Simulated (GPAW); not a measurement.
# Ge (Fd-3m) in GPAW: further runs, part 2 of 2

GPAW 26.7.0.

## (3) Band structure, optPBE-vdW, spin-orbit coupling, no magnetisation

The input, run.py:

```python
import numpy as np
from ase import Atoms
from ase.dft.bandgap import bandgap
from ase.io import write
from gpaw import GPAW, PW
from gpaw.spinorbit import soc_eigenstates

atoms = Atoms(['Ge', 'Ge'],
              cell=[[0.0, 2.82891, 2.82891],
                    [2.82891, 0.0, 2.82891],
                    [2.82891, 2.82891, 0.0]],
              scaled_positions=[[0.75, 0.75, 0.75],
                                [0.5, 0.5, 0.5]],
              pbc=True)

calc = GPAW(mode=PW(600),
            xc={'name': 'optPBE-vdW', 'backend': 'libvdwxc'},
            kpts={'size': (8, 8, 8), 'gamma': True},
            occupations={'name': 'fermi-dirac', 'width': 0.05},
            nbands=11,
            convergence={'density': 1e-05, 'energy': 1e-05},
            maxiter=150,
            txt='gpaw.txt')
atoms.calc = calc
energy = atoms.get_potential_energy()
forces = atoms.get_forces()
calc.write('gs.gpw')
write('result.traj', atoms)
print(f'Energy: {energy:.6f} eV')
print('Forces (eV/A):')
print(forces.round(4))
print('Fermi level:', round(calc.get_fermi_level(), 4), 'eV')
print(f'Gap: {bandgap(calc)[0]:.4f} eV, direct: {bandgap(calc, direct=True)[0]:.4f} eV')

path = atoms.cell.bandpath('GXWKGLUWLK,UX', npoints=60, eps=1e-4)
bs_calc = calc.fixed_density(kpts=path, symmetry='off', nbands=21,
                             convergence={'bands': 'CBM+6.0', 'eigenstates': 1e-6}, txt='bands.txt')
bs = bs_calc.band_structure()
bs.write('bs.json')
print(f'Gap on the path: {bandgap(bs_calc)[0]:.4f} eV')

soc = soc_eigenstates(bs_calc, theta=0, phi=0)
np.savetxt('soc_bands.dat', soc.eigenvalues(), fmt='%.4f')
mesh = soc_eigenstates('gs.gpw', theta=0, phi=0)
np.savetxt('soc_mesh.dat', mesh.eigenvalues(), fmt='%.4f')
print('Fermi level with spin-orbit coupling:', round(mesh.fermi_level, 4), 'eV')
```

Potentials or basis: GPAW PAW data sets (gpaw-data 1.2.1), pw.

Run with:

```bash
$ OMP_NUM_THREADS=1 python run.py
```

gpaw.txt:

```text
__  _  _
 | _ |_)|_||  |
 |__||  | ||/\| - 26.7.0

Input parameters:
  mode=PW(ecut=600.0),
  convergence={'density': 1e-05, 'energy': 1e-05},
  kpts=MonkhorstPack(size=(8, 8, 8), gamma=True),
  maxiter=150,
  nbands=11,
  occupations=Occupations(name='fermi-dirac', width=0.05),
  xc=XC(name='optPBE-vdW', backend='libvdwxc')

Diagonalizing LCAO Hamiltonian
Converting LCAO to pw mode

           Ge

       Ge

Atoms  # Å, Bohr magnetons
|   | symbol |        x |        y |        z |    initial magnetic moments |
|---|--------|----------|----------|----------|-----------------------------|
| 0 |     Ge | 4.243365 | 4.243365 | 4.243365 | ( 0.0000,  0.0000,  0.0000) |
| 1 |     Ge | 2.828910 | 2.828910 | 2.828910 | ( 0.0000,  0.0000,  0.0000) |

Unit cell  # Å
| periodic |        x |        y |        z |  lengths |    angles |
|----------|----------|----------|----------|----------|-----------|
|      yes | 0.000000 | 2.828910 | 2.828910 | 4.000683 | 60.000000 |
|      yes | 2.828910 | 0.000000 | 2.828910 | 4.000683 | 60.000000 |
|      yes | 2.828910 | 2.828910 | 0.000000 | 4.000683 | 60.000000 |

Number of symmetries: 24
Symmetry operations  # r_c * U_cc + t_c -> r_c
|    | kind |            matrix            |
|----|------|------------------------------|
|  0 |  E   |  1, 0, 0,  0, 1, 0,  0, 0, 1 |
|  1 |  σ   |  1, 0, 0,  0, 0, 1,  0, 1, 0 |
|  2 |  σ   |  1, 0,-1,  0, 1,-1,  0, 0,-1 |
|  3 |  C3  |  1, 0,-1,  0, 0,-1,  0, 1,-1 |
|  4 |  C3  |  1,-1, 0,  0,-1, 1,  0,-1, 0 |
|  5 |  σ   |  1,-1, 0,  0,-1, 0,  0,-1, 1 |
[... 108 lines left out ...]

occupation numbers:
  Fermi-Dirac:
    width: 0.0500  # eV

poisson solver:
  ecut: 4800.0  # eV

xc functional:
  name: vdW-optPBE with libvdwxc
  Mode: serial
  Semilocal: GGA_X_OPTPBE_VDW+LDA_C_PW with 2 nearest neighbor stencil
  Corresponding non-local functional: vdW-DF
  Local blocksize: 48 x 48 x 48
  PAW datasets: PBE

convergence criteria:
- Maximum integral of absolute [dens]ity change: 1e-05 electrons / valence electron
- Maximum [total energy] change in last 3 cyles: 1e-05 eV / valence electron
- Maximum integral of absolute [eigenst]ate change: 4e-08 eV^2 / valence electron
maximum number of iterations: 150

SCF iterations
|iter     | |      energy | eigst |  dens |
|---------|-|-------------|-------|-------|
|iter:   1| |  -40.225569 | -0.42 |       |
|iter:   2| |  -40.224455 | -2.47 | -0.91 |
|iter:   3| |  -40.202699 | -2.66 | -0.93 |
|iter:   4| |  -40.203321 | -3.61 | -1.54 |
|iter:   5| |  -40.203458 | -5.19 | -2.49 |
|iter:   6| |  -40.203467 | -6.78 | -3.24 |
|iter:   7| |  -40.203468c| -7.93c| -3.80 |
|iter:   8| |  -40.203468c| -8.48c| -5.09c|

Converged in 8 steps
Energy contributions relative to reference atoms: (reference = -114195.275705)

Energy contributions:
  Kinetic:          28.571339
  Coulomb:         -25.493926
  Zero:             -0.029136
  External:          0.000000
  Xc:              -43.251412
  Entropy:          -0.000664
  Spinorbit:         0.000000
  ----------------------------
  Free energy:     -40.203800
  Extrapolated:    -40.203468

dipole moment: (3.672475, 3.672475, 3.672475)  # |e|*Ang

Fermi level: 6.029
Eigenvalues  # (at kpt = [0.000, 0.000, 0.000])
| band index |      eig [eV] | occ [0-2] |
|------------|---------------|-----------|
|          0 |        -6.774 |     2.000 |
|          1 |         5.975 |     1.498 |
|          2 |         5.975 |     1.498 |
|          3 |         5.975 |     1.498 |
|          4 |         6.020 |     1.095 |
|          5 |         8.525 |     0.000 |
|          6 |         8.525 |     0.000 |
|          7 |         8.525 |     0.000 |
|          8 |        12.560 |     0.000 |
|          9 |        15.379 |     0.000 |
|         10 |        15.387 |     0.000 |

No gap
No difference between direct/indirect transitions

Forces  # eV/Ang
|       x |        y |        z |
|---------|----------|----------|
| 0.00000 |  0.00000 |  0.00000 |  # Ge   0
| 0.00000 | -0.00000 | -0.00000 |  # Ge   1

# Writing to gs.gpw (mode='')
```

stdout:

```text
Energy: -40.203468 eV
Forces (eV/A):
[[ 0.  0.  0.]
 [ 0. -0. -0.]]
Fermi level: 6.0292 eV
Gap: 0.0000 eV, direct: 0.0000 eV
Gap on the path: 0.0000 eV
Fermi level with spin-orbit coupling: 6.0649 eV
```

What came out:

```
Free energy             : -40.2038 eV
Band gap along the path : none (metal or under the smearing width)
```

Levels at the corners of the path, in eV from the Fermi level:
| point | band 5 | band 6 | band 7 | band 8 | band 9 | band 10 | band 11 | band 12 |
| --- | --- | --- | --- | --- | --- | --- | --- | --- |
| Γ | -0.05 | -0.05 | 0.01 | 0.01 | 0.01 | 0.01 | 2.31 | 2.31 |
| X | -3.15 | -3.15 | -3.15 | -3.15 | 0.70 | 0.70 | 0.70 | 0.70 |
| W | -4.02 | -4.02 | -3.94 | -3.94 | 4.17 | 4.17 | 4.31 | 4.31 |
| K | -4.40 | -4.40 | -2.72 | -2.72 | 1.10 | 1.10 | 4.03 | 4.03 |
| Γ | -0.05 | -0.05 | 0.01 | 0.01 | 0.01 | 0.01 | 2.31 | 2.31 |
| L | -1.59 | -1.59 | -1.40 | -1.40 | 0.11 | 0.11 | 3.61 | 3.61 |
| U | -4.40 | -4.40 | -2.72 | -2.72 | 1.10 | 1.10 | 4.03 | 4.03 |
| W | -4.02 | -4.02 | -3.94 | -3.94 | 4.17 | 4.17 | 4.31 | 4.31 |
| L | -1.59 | -1.59 | -1.40 | -1.40 | 0.11 | 0.11 | 3.61 | 3.61 |
| K | -4.40 | -4.40 | -2.72 | -2.72 | 1.10 | 1.10 | 4.03 | 4.03 |
| U | -4.40 | -4.40 | -2.72 | -2.72 | 1.10 | 1.10 | 4.03 | 4.03 |
| X | -3.15 | -3.15 | -3.15 | -3.15 | 0.70 | 0.70 | 0.70 | 0.70 |

Caveat: spin-orbit coupling was added after a scalar SCF, so levels and gaps hold it while energy, forces, pressure and moments don't; this program's spin-orbit splittings come out too wide for heavy elements; the PAW data sets were made with another functional, which shifts forces and pressure a little; this crystal is a semiconductor, whose small gap the functional closes, so the metal is an error of the method.

## (4) Equation of state, vdW-DF

The input, run.py:

```python
from ase.eos import EquationOfState
from ase.io import Trajectory, read
from ase.units import GPa
from gpaw import GPAW, PW

atoms = read('Ge.xyz')

traj = Trajectory('eos.traj', 'w')
volumes, energies = [], []
for x in [0.94, 0.96, 0.98, 1.0, 1.02, 1.04, 1.06]:
    a = atoms.copy()
    a.set_cell(atoms.cell * x**(1 / 3), scale_atoms=True)
    calc = GPAW(mode=PW(600),
                xc={'name': 'vdW-DF', 'backend': 'libvdwxc'},
                kpts={'size': (8, 8, 8), 'gamma': True},
                occupations={'name': 'fermi-dirac', 'width': 0.05},
                nbands=11,
                convergence={'density': 1e-05, 'energy': 1e-05},
                maxiter=150,
                txt=f'eos-{x:.2f}.txt')
    a.calc = calc
    energies.append(a.get_potential_energy(force_consistent=True))
    volumes.append(a.get_volume())
    calc.write(f'eos-{x:.2f}.gpw')
    traj.write(a)
    print(f'{x:.2f} {volumes[-1]:10.4f} A^3 {energies[-1]:14.6f} eV', flush=True)

v0, e0, B = EquationOfState(volumes, energies, eos='birchmurnaghan').fit()
print(f'V0 = {v0:.4f} A^3, E0 = {e0:.6f} eV, B0 = {B / GPa:.2f} GPa')
```

The input, Ge.xyz:

```xyz
2
Lattice="0.0000000000 2.8289100000 2.8289100000 2.8289100000 0.0000000000 2.8289100000 2.8289100000 2.8289100000 0.0000000000" Properties=species:S:1:pos:R:3 pbc="T T T"
Ge     4.2433650000      4.2433650000      4.2433650000
Ge     2.8289100000      2.8289100000      2.8289100000
```

Run with:

```bash
$ OMP_NUM_THREADS=1 python run.py
```

It converged, with:

* Equilibrium volume: 25.42 Å³/atom (rough: see the caveat)
* Bulk modulus: 45 GPa (rough)

Energy against volume, from the lowest point:
```csv
volume (Å³/atom),energy (meV/atom)
21.281,128.14
21.733,93.89
22.186,65.62
22.639,42.68
23.092,24.39
23.545,10.37
23.997,0.00
```

Caveat: the minimum lies near or beyond the end of the volumes run; the PAW data sets were made with another functional, which shifts forces and pressure a little.

## (5) Equation of state, RPBE+D4

The input, run.py:

```python
from ase import Atoms
from ase.calculators.mixing import SumCalculator
from ase.eos import EquationOfState
from ase.io import Trajectory
from ase.units import GPa
from dftd4.ase import DFTD4
from gpaw import GPAW, PW

atoms = Atoms(['Ge', 'Ge'],
              cell=[[0.0, 2.82891, 2.82891],
                    [2.82891, 0.0, 2.82891],
                    [2.82891, 2.82891, 0.0]],
              scaled_positions=[[0.75, 0.75, 0.75],
                                [0.5, 0.5, 0.5]],
              pbc=True)

traj = Trajectory('eos.traj', 'w')
volumes, energies = [], []
for x in [0.94, 0.96, 0.98, 1.0, 1.02, 1.04, 1.06]:
    a = atoms.copy()
    a.set_cell(atoms.cell * x**(1 / 3), scale_atoms=True)
    calc = GPAW(mode=PW(600),
                xc='RPBE',
                kpts={'size': (8, 8, 8), 'gamma': True},
                occupations={'name': 'fermi-dirac', 'width': 0.05},
                nbands=11,
                convergence={'density': 1e-05, 'energy': 1e-05},
                maxiter=150,
                txt=f'eos-{x:.2f}.txt')
    a.calc = SumCalculator([calc, DFTD4(method='rpbe')])
    energies.append(a.get_potential_energy())
    volumes.append(a.get_volume())
    p = -a.get_stress()[:3].mean() / GPa
    calc.write(f'eos-{x:.2f}.gpw')
    traj.write(a)
    print(f'{x:.2f} {volumes[-1]:10.4f} A^3 {energies[-1]:14.6f} eV {p:9.3f} GPa', flush=True)

v0, e0, B = EquationOfState(volumes, energies, eos='birchmurnaghan').fit()
print(f'V0 = {v0:.4f} A^3, E0 = {e0:.6f} eV, B0 = {B / GPa:.2f} GPa')
```

Potentials or basis: the program's PAW data sets (release 1.2.1) made for this functional, pw.

Run with:

```bash
$ OMP_NUM_THREADS=1 python run.py
```

Results (log left out):

- Equilibrium volume: 22.92 Å³/atom
- Bulk modulus: 66 GPa
- Pressure derivative of the bulk modulus: 5.8

Energy against volume, from the lowest point:
| volume (Å³/atom) | energy (meV/atom) |
| --- | --- |
| 21.281 | 28.38 |
| 21.733 | 14.09 |
| 22.186 | 4.97 |
| 22.639 | 0.50 |
| 23.092 | 0.00 |
| 23.545 | 2.94 |
| 23.997 | 9.02 |

## (6) Against experiment

Step 3. Against the measured gap of Ge, 0.807 eV (direct; 300 K; “Electronic and optical properties of SixGe1-x-ySny alloys lattice-matched to Ge”, 2021, arxiv:2109.02782), the calculated 0.00 eV is off by -0.81 eV. 3 values of this kind are on record (0.666 to 0.807 eV); this one was drawn at random among those near their median. The value is that of optPBE-vdW, without temperature or zero-point motion.

Step 5. Against the measured bulk modulus of Ge, 75.8 GPa (quoted in “Sub-monolayer structures of Ag overlayers on Ge(111): experimental observations and first-principles study”, 2019, arxiv:1908.00180), the calculated 66 GPa is off by -13.3 %. The fit is for a static lattice scaled at fixed shape and fixed fractional positions. The cell as given is a measured one (22.64 Å³/atom); RPBE+D4 puts the equilibrium volume +1.3 % from it, thermal expansion not counted.
